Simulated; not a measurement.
# WC: the effect of functional

Crystal: WC.

```xyz
2
Lattice="0.0000 2.2072 2.2072 2.2072 0.0000 2.2072 2.2072 2.2072 0.0000" Properties=species:S:1:pos:R:3 pbc="T T T"
W     0.0000    0.0000    0.0000
C     2.2072    2.2072    2.2072
```

Measurements of this composition are mostly on another form, of space group No. 187.

The cell isn't the ideal one: volume scaled by 1.02.

Alike in all runs:

```yaml
Program: an electronic-structure code
Task: single point
Potentials_or_basis: all-electron LAPW, scalar-relativistic
Basis_error_allowed: 0.001 eV/atom
k_mesh: 10 × 10 × 10
Occupations: fermi-dirac, width 0.05 eV
Spin: no spin polarisation
```

```csv
functional,cutoff,pressure (GPa)
LDA,332 eV (chosen from the basis error),-22.4
PBEsol,331 eV (chosen from the basis error),?
r2SCAN,331 eV (chosen from the basis error),-12.1
```

Q: What does the run with functional PBEsol give?

A: Pressure -16.7 GPa.

Wall-clock times with 2 atoms in the input: PBEsol single point, 19 s; LDA single point, 22 s; r2SCAN single point, 25 s. They ran on one thread of AMD EPYC 7R43 (Zen 3). This isn't a like-for-like benchmark. The hosts were shared, and the program was a development build.
